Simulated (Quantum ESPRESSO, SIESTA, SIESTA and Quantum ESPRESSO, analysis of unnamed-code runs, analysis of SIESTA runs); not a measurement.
## F_O in Al2O3 (R-3c): how far do the levels depend on the basis, the k-points and the program? (SIESTA and Quantum ESPRESSO)

We place the charge-transition levels of F_O in Al2O3 (R-3c) with atom-centred orbitals, then repeat the energies at other levels of method to see what holds. Model: a cell of 80 host atoms with 1 O taken out and 1 F put in.

Calculated with SIESTA and Quantum ESPRESSO; SIESTA numerical-orbital DFT, PBEsol, DZP basis, PseudoDojo 0.4.1 potentials converted to PSML; charged supercells in a uniform background, point-charge correction with alignment at far sites.

Experimental background.

For Al2O3, alpha (corundum) (high-purity reference sample), “Multi-petahertz electron interference in Cr:Al2O3 solid-state material” (2018, pmc:5906618) quotes earlier work: band gap (optical band gap of host from absorption) 8.7 eV [literature value quoted for a high-purity sample; optical absorption edge, temperature …].

Report form: the programs' logs are mostly left out.

**1. The starting structure**

The cell holds 80 atoms: 32 Al, 47 O and 1 F. Its edges and angles: a = 10.305 Å, b = 10.305 Å, c = 10.305 Å, α = 55.5°, β = 55.5°, γ = 55.5°. It derives from Al2O3 (space group R-3c). Nearest the centre at fractional (0.625, 0.278, 0.472): F49 at 0.00 Å, Al41 at 1.87 Å, Al2 at 1.87 Å, Al54 at 1.98 Å, Al53 at 1.98 Å, O80 at 2.54 Å, O16 at 2.54 Å, O58 at 2.63 Å.

Structure file:

```
CELL_PARAMETERS angstrom
4.79850 2.77042 8.68872
-4.79850 2.77042 8.68872
0.00000 -5.54083 8.68872
ATOMIC_POSITIONS crystal
Al 0.32365 0.32365 0.32365
Al 0.42635 0.42635 0.42635
Al 0.07365 0.07365 0.07365
Al 0.17635 0.17635 0.17635
O 0.22239 0.02761 0.37500
O 0.47239 0.12500 0.27761
O 0.02761 0.37500 0.22239
O 0.37500 0.22239 0.02761
O 0.12500 0.27761 0.47239
O 0.27761 0.47239 0.12500
Al 0.32365 0.32365 0.82365
Al 0.42635 0.42635 0.92635
Al 0.07365 0.07365 0.57365
Al 0.17635 0.17635 0.67635
O 0.22239 0.02761 0.87500
O 0.47239 0.12500 0.77761
O 0.02761 0.37500 0.72239
O 0.37500 0.22239 0.52761
O 0.12500 0.27761 0.97239
O 0.27761 0.47239 0.62500
Al 0.32365 0.82365 0.32365
Al 0.42635 0.92635 0.42635
Al 0.07365 0.57365 0.07365
Al 0.17635 0.67635 0.17635
O 0.22239 0.52761 0.37500
O 0.47239 0.62500 0.27761
O 0.02761 0.87500 0.22239
O 0.37500 0.72239 0.02761
O 0.12500 0.77761 0.47239
O 0.27761 0.97239 0.12500
Al 0.32365 0.82365 0.82365
Al 0.42635 0.92635 0.92635
Al 0.07365 0.57365 0.57365
Al 0.17635 0.67635 0.67635
O 0.22239 0.52761 0.87500
O 0.47239 0.62500 0.77761
O 0.02761 0.87500 0.72239
O 0.37500 0.72239 0.52761
O 0.12500 0.77761 0.97239
O 0.27761 0.97239 0.62500
Al 0.82365 0.32365 0.32365
Al 0.92635 0.42635 0.42635
Al 0.57365 0.07365 0.07365
Al 0.67635 0.17635 0.17635
O 0.72239 0.02761 0.37500
O 0.97239 0.12500 0.27761
O 0.52761 0.37500 0.22239
O 0.87500 0.22239 0.02761
F 0.62500 0.27761 0.47239
O 0.77761 0.47239 0.12500
Al 0.82365 0.32365 0.82365
Al 0.92635 0.42635 0.92635
Al 0.57365 0.07365 0.57365
Al 0.67635 0.17635 0.67635
O 0.72239 0.02761 0.87500
O 0.97239 0.12500 0.77761
O 0.52761 0.37500 0.72239
O 0.87500 0.22239 0.52761
O 0.62500 0.27761 0.97239
O 0.77761 0.47239 0.62500
Al 0.82365 0.82365 0.32365
Al 0.92635 0.92635 0.42635
Al 0.57365 0.57365 0.07365
Al 0.67635 0.67635 0.17635
O 0.72239 0.52761 0.37500
O 0.97239 0.62500 0.27761
O 0.52761 0.87500 0.22239
O 0.87500 0.72239 0.02761
O 0.62500 0.77761 0.47239
O 0.77761 0.97239 0.12500
Al 0.82365 0.82365 0.82365
Al 0.92635 0.92635 0.92635
Al 0.57365 0.57365 0.57365
Al 0.67635 0.67635 0.67635
O 0.72239 0.52761 0.87500
O 0.97239 0.62500 0.77761
O 0.52761 0.87500 0.72239
O 0.87500 0.72239 0.52761
O 0.62500 0.77761 0.97239
O 0.77761 0.97239 0.62500
```

Screening for the image-charge correction: ε∞ = (3.25, 3.25, 3.21), ε0 = (9.30, 9.30, 11.25), from a response run on this crystal (DFPT, PBEsol, Quantum ESPRESSO) at that run's own cell.

The cell's shortest repeat is 9.6 Å.

The primitive cell was relaxed at this level beforehand, to 86.63 Å³.

The defect-free supercell was relaxed beforehand, from displaced atoms: they ended at most 0.01 Å from the sites they started about, so the symmetric structure holds.

**2. Band edges**

Levels are counted from the valence top, which comes from the unit cell, dense mesh; the energy of the host comes from the defect-free supercell at the defects' own k-points, so that the host's part of the sampling error cancels.

host.fdf reads:

```
SystemName                      Al2O3
SystemLabel                     host
NumberOfSpecies                 2
NumberOfAtoms                   10
%block ChemicalSpeciesLabel
  1   13 Al
  2    8 O
%endblock ChemicalSpeciesLabel
LatticeConstant                 1.0 Ang
%block LatticeVectors
     2.399251000     1.385208000     4.344362000
    -2.399251000     1.385208000     4.344362000
     0.000000000    -2.770417000     4.344362000
%endblock LatticeVectors
AtomicCoordinatesFormat         Fractional
%block AtomicCoordinatesAndAtomicSpecies
     0.647298456     0.647298456     0.647298583  1
     0.852701484     0.852701484     0.852701537  1
     0.147298516     0.147298516     0.147298463  1
     0.352701544     0.352701544     0.352701417  1
     0.444775926     0.055223937     0.750000022  2
     0.944776004     0.250000009     0.555224102  2
     0.055223996     0.749999991     0.444775898  2
     0.749999993     0.444775987     0.055223905  2
     0.250000007     0.555224013     0.944776095  2
     0.555224074     0.944776063     0.249999978  2
%endblock AtomicCoordinatesAndAtomicSpecies
%block kgrid.MonkhorstPack
    8   0   0  0.00
    0   8   0  0.00
    0   0   8  0.00
%endblock kgrid.MonkhorstPack
XC.Functional                   GGA
XC.Authors                      PBEsol
PAO.BasisSize                   DZP
PAO.EnergyShift                 0.005 Ry
Mesh.Cutoff                     300 Ry
OccupationFunction              FD
ElectronicTemperature           0.01 eV
MaxSCFIterations                150
SCF.MustConverge                true
SCF.Mixer.Method                Pulay
SCF.Mixer.Weight                0.2
SCF.Mixer.History               10
SCF.DM.Tolerance                1.0e-4
SCF.H.Tolerance                 1.0e-3 eV
WriteForces                     true
Charge.Mulliken                 end
```

Started as:

```sh
> OMP_NUM_THREADS=1 siesta host.fdf > host.out
```

Run time: 2.7 min. Hardware: 1 MPI rank of Arm Neoverse V1, shared host; peak memory 0.37 GiB.

The gap at this level is 5.88 eV.

Test of the sampling: at one point at (¼, ¼, ¼) the host's energy lies 3 meV an atom above its value on the primitive cell's dense mesh, close enough for the relaxations.

**3. Relaxing each charge state**

Each state starts from the atoms near the defect displaced at random, so that no symmetry of the ideal site is imposed. An odd electron count needs spin polarisation, and the total moment is held fixed to keep the state apart from its neighbours in spin. Charge 0 is shown in full.

defect.fdf reads:

```
SystemName                      Al32O47F
SystemLabel                     defect
NumberOfSpecies                 3
NumberOfAtoms                   80
%block ChemicalSpeciesLabel
  1   13 Al
  2    8 O
  3    9 F
%endblock ChemicalSpeciesLabel
LatticeConstant                 1.0 Ang
%block LatticeVectors
     4.798502000     2.770416000     8.688724000
    -4.798502000     2.770416000     8.688724000
     0.000000000    -5.540834000     8.688724000
%endblock LatticeVectors
AtomicCoordinatesFormat         Fractional
%block AtomicCoordinatesAndAtomicSpecies
     0.325601901     0.317629309     0.324500130  1
     0.428023624     0.421397104     0.425201585  1
     0.071285782     0.079958978     0.071587336  1
     0.176196772     0.177586452     0.170986059  1
     0.222387963     0.027611968     0.375000011  2
     0.475985777     0.121093795     0.274426923  2
     0.032104502     0.369310434     0.223698254  2
     0.374999996     0.222387994     0.027611953  2
     0.125000004     0.277612006     0.472388047  2
     0.277612037     0.472388032     0.124999989  2
     0.321264628     0.329574973     0.823307709  1
     0.426350742     0.426350742     0.926350768  1
     0.070481502     0.073543934     0.579571631  1
     0.177576910     0.178434157     0.670196470  1
     0.222387963     0.027611968     0.875000011  2
     0.475037996     0.124154325     0.772187146  2
     0.027611998     0.374999995     0.722387949  2
     0.375342243     0.220181462     0.533198347  2
     0.125000004     0.277612006     0.972388047  2
     0.276217579     0.474015425     0.629508821  2
     0.329152253     0.822023271     0.319093183  1
     0.426350742     0.926350742     0.426350768  1
     0.073649258     0.573649258     0.073649232  1
     0.176350772     0.676350772     0.176350708  1
     0.223288183     0.526532428     0.370339537  2
     0.477882724     0.621189176     0.274799636  2
     0.027611998     0.874999995     0.222387949  2
     0.374999996     0.722387994     0.027611953  2
     0.125000004     0.777612006     0.472388047  2
     0.277612037     0.972388032     0.124999989  2
     0.323649228     0.823649228     0.823649292  1
     0.428017527     0.920274482     0.927602723  1
     0.076688509     0.570780914     0.569557312  1
     0.170287761     0.676922189     0.679689883  1
     0.222387963     0.527611968     0.875000011  2
     0.472388002     0.625000005     0.777612051  2
     0.027611998     0.874999995     0.722387949  2
     0.374400876     0.726773866     0.522072821  2
     0.125000004     0.777612006     0.972388047  2
     0.277612037     0.972388032     0.624999989  2
     0.820587520     0.319770365     0.328639002  1
     0.920125852     0.427615999     0.429211287  1
     0.573649258     0.073649258     0.073649232  1
     0.681716561     0.173055901     0.177478951  1
     0.725053189     0.021373866     0.376351864  2
     0.971516956     0.130864458     0.273309275  2
     0.521368133     0.377085574     0.224034089  2
     0.873414268     0.223340263     0.023284624  2
     0.622197170     0.282812257     0.468385204  3
     0.773795338     0.469421957     0.127388639  2
     0.823649228     0.323649228     0.823649292  1
     0.930845812     0.424312201     0.928349987  1
     0.578298267     0.068002567     0.574526786  1
     0.674462984     0.181597865     0.677147323  1
     0.718798188     0.024677024     0.880634998  2
     0.972388002     0.125000005     0.777612051  2
     0.528950415     0.378909352     0.716354201  2
     0.876538635     0.220756919     0.532285910  2
     0.625000004     0.277612006     0.972388047  2
     0.783811434     0.470409582     0.621713711  2
     0.823649228     0.823649228     0.323649292  1
     0.921118863     0.930224436     0.429290555  1
     0.571748228     0.571036006     0.072463161  1
     0.673893317     0.673556757     0.182605805  1
     0.722890219     0.530735335     0.368949960  2
     0.972388002     0.625000005     0.277612051  2
     0.527611998     0.874999995     0.222387949  2
     0.874999996     0.722387994     0.027611953  2
     0.625000004     0.777612006     0.472388047  2
     0.777612037     0.972388032     0.124999989  2
     0.819898444     0.826176434     0.820560257  1
     0.926350742     0.926350742     0.926350768  1
     0.568317427     0.572428219     0.577505932  1
     0.676350772     0.676350772     0.676350708  1
     0.722387963     0.527611968     0.875000011  2
     0.972388002     0.625000005     0.777612051  2
     0.526094006     0.871995524     0.721260783  2
     0.874999996     0.722387994     0.527611953  2
     0.625000004     0.777612006     0.972388047  2
     0.776793938     0.978242070     0.623618201  2
%endblock AtomicCoordinatesAndAtomicSpecies
%block kgrid.MonkhorstPack
    1   0   0  0.25
    0   1   0  0.25
    0   0   1  0.25
%endblock kgrid.MonkhorstPack
XC.Functional                   GGA
XC.Authors                      PBEsol
PAO.BasisSize                   DZP
PAO.EnergyShift                 0.005 Ry
Mesh.Cutoff                     300 Ry
Spin                            polarized
%block DM.InitSpin
     2   0.200
    41   0.200
    49   0.200
    53   0.200
    54   0.200
%endblock DM.InitSpin
Spin.Fix                        true
Spin.Total                      1.0
OccupationFunction              FD
ElectronicTemperature           0.01 eV
MaxSCFIterations                150
SCF.MustConverge                true
SCF.Mixer.Method                Pulay
SCF.Mixer.Weight                0.1
SCF.Mixer.History               10
SCF.DM.Tolerance                3.0e-4
SCF.H.Tolerance                 3.0e-3 eV
WriteForces                     true
Charge.Mulliken                 end
SaveRho                         true
SaveElectrostaticPotential      true
Charge.Hirshfeld                end
Charge.Voronoi                  end
MD.TypeOfRun                    Broyden
MD.Steps                        90
MD.MaxForceTol                  0.04 eV/Ang
MD.MaxDispl                     0.15 Ang
WriteCoorStep                   true
AtomCoorFormatOut               Fractional
```

Started as:

```sh
> OMP_NUM_THREADS=1 siesta defect.fdf > defect.out
```

It took 2 h on 1 MPI rank; peak memory 2.3 GiB.

The steps and moves of this run count from the displaced start.

Relaxation path:

```tsv
step	energy less that of the first step (eV)	largest force (eV/Å)
0	0.0000	4.1217
1	-1.5369	1.5706
2	-1.8230	0.5682
3	-1.9116	0.2894
4	-1.9472	0.2147
5	-1.9691	0.1232
6	-1.9773	0.0702
7	-1.9824	0.0377
```

The atoms that moved most (Å):

```tsv
atom	dx	dy	dz	length
Al41	0.042	0.147	0.088	0.177
Al2	-0.141	0.014	-0.043	0.148
Al54	0.081	-0.075	0.039	0.117
Al53	-0.012	-0.067	-0.076	0.102
O45	-0.065	0.013	0.040	0.077
O58	-0.029	0.027	-0.062	0.074
Al33	-0.056	-0.038	0.026	0.073
Al42	0.032	0.028	0.051	0.067
```

Neighbours of F49 at the end:

```tsv
atom	distance (Å)
Al2	1.949
Al41	1.950
Al53	2.174
Al54	2.179
O80	2.582
O16	2.583
O18	2.628
O58	2.630
O65	2.667
O47	2.671
```

Energies on the run's own zero. States near gap, by row:

```tsv
spin	k	band	energy (eV)	filled by count
up	0	189	-9.232	1
up	0	190	-9.215	1
up	0	191	-9.076	1
up	0	192	-9.072	1
up	0	193	-3.011	1
up	0	194	-1.546	0
up	0	195	-0.7645	0
up	0	196	-0.2671	0
up	0	197	-0.1413	0
down	0	188	-9.251	1
down	0	189	-9.22	1
down	0	190	-9.202	1
down	0	191	-9.064	1
down	0	192	-9.061	1
down	0	193	-2.957	0
down	0	194	-1.487	0
down	0	195	-0.691	0
down	0	196	-0.2171	0
```

The states that were run, at one point at (¼, ¼, ¼), on 1 MPI rank of Arm Neoverse V1, shared host:

```tsv
charge	moment (μB)	outcome	structures computed	largest displacement of a host atom from its site (Å)	lowest empty less highest filled level (eV)	time
+1	0	converged	8	0.14	6.10	71 min
−1	0	converged	9	0.14	1.46	79 min
0	1	converged	8	0.13	0.05	2 h
```

Against the host's sites the lattice moves most at charge +1 (0.14 Å); the smallest move among the states is 0.13 Å.

**4. Corrections and levels**

A charged cell interacts with its images and the background. The point-charge term, screened by the static dielectric constant, takes that out, and the potential far from the defect is aligned with the host's. Chemical potentials: Al (fcc), F (F2 molecule) and O (O2 molecule), run alike.

By state, in eV; the first energy still holds the atoms taken out or put in:

```tsv
charge	moment (μB)	energy over the host, electrons at the valence top	point-charge term	potential shift at far sites	its spread	correction
−1	0	-209.945	0.237	0.112	0.042	0.125
0	1	-215.973	0.000	-	-	0.000
+1	0	-221.997	0.237	-0.023	0.046	0.214
```

Potentials at atomic sites for charge −1, some of the atoms; distances and the model charge refer to the site on which the defect was built:

```tsv
atom	distance from that site (Å)	potential less the host's (eV)	point-charge model (eV)
Al41	1.998	-0.313	0.261
O18	2.616	0.021	0.127
O50	2.898	0.005	0.051
Al63	3.603	0.069	-0.019
O38	3.982	0.019	-0.042
O6	4.355	-0.059	-0.045
O8	4.562	0.013	-0.065
Al61	4.710	0.085	-0.069
O17	4.855	0.038	-0.073
Al43	5.109	0.026	-0.074
Al24	5.286	0.053	-0.095
O30	5.426	-0.048	-0.079
```

Over the charge states the far sites scatter by a standard deviation of up to 0.05 eV about the model once its mean shift is taken off, which is the uncertainty of the alignment.

Limit set by the element alone; other compounds of these elements are not counted. Chemical potentials from the elements' reference states: Al 0.00 eV, O -5.34 eV, F 0.00 eV. Formation energies (Al-rich), with the Fermi level at the valence top and at the conduction bottom (gap 5.88 eV):

```tsv
charge	at valence top (eV)	at conduction bottom (eV)	correction included (eV)
+1	-7.61	-1.73	0.21
0	-1.80	-1.80	0.00
−1	4.35	-1.53	0.13
```

| Fermi level (eV) | lowest formation energy (eV) |
| --- | --- |
| 0.00 | -7.61 |
| 0.53 | -7.08 |
| 1.07 | -6.54 |
| 1.60 | -6.01 |
| 2.14 | -5.48 |
| 2.67 | -4.94 |
| 3.21 | -4.40 |
| 3.74 | -3.87 |
| 4.28 | -3.33 |
| 4.81 | -2.80 |
| 5.34 | -2.27 |
| 5.88 | -1.80 |

Limit set by the element alone; other compounds of these elements are not counted. Chemical potentials from the elements' reference states: O 0.00 eV, Al -8.02 eV, F 0.00 eV. Formation energy by charge state (O-rich; gap 5.88 eV):

```tsv
charge	at valence top (eV)	at conduction bottom (eV)	correction included (eV)
+1	-2.27	3.61	0.21
0	3.54	3.54	0.00
−1	9.70	3.82	0.13
```

(Fermi level (eV), lowest formation energy (eV)): (0.00, -2.27), (0.53, -1.73), (1.07, -1.20), (1.60, -0.67), (2.14, -0.13), (2.67, 0.40), (3.21, 0.94), (3.74, 1.48), (4.28, 2.01), (4.81, 2.54), (5.34, 3.08), (5.88, 3.54)

So at this level: (+1/0) at 5.81 eV (6.02 without the correction) and (0/−1) at 6.15 eV (6.03 without the correction), in a gap of 5.88 eV. (0/−1) lies outside the gap, so the charge beyond is not the lowest at any Fermi level in the gap, within the error of the correction. Before or after the correction (+1/0) lies near a band edge or past it: the carrier may then sit in a band, where the correction doesn't apply, so this need not be the level of a bound state. At charge 0, 43 % of the majority spin lies within 4 Å of the centre, against 38 % for an even spread, which points to a carrier spread as in a band; the levels next to it are then no levels of a bound state.

(Part 1 of 2 ends here.)

[Logs are printed without paths, hosts, clocks, repeated set-up lines and the standing remarks that a program may print on its own settings, such as how far it seeks lower states.]

[Hosts, paths, dates, database ids (printed as entryN), source tags and the programs' standing remarks are cut or masked in the printed files.]

[For some hosts the program warned that the k-mesh of the response run may be too coarse for force constants and the static dielectric constant; such warnings are not shown here.]

[Charge tables in the logs are Mulliken or Hirshfeld populations, whose sizes and signs can differ; where basis functions stand at a vacancy, SIESTA counts their charge against the missing atom's valence.]

[In relaxation paths of CP2K, step 0 can be the structure after the first move, since the trajectory file begins there, and the last row can be the final structure solved once more.]

[This study's Quantum ESPRESSO runs used version 7.5.]
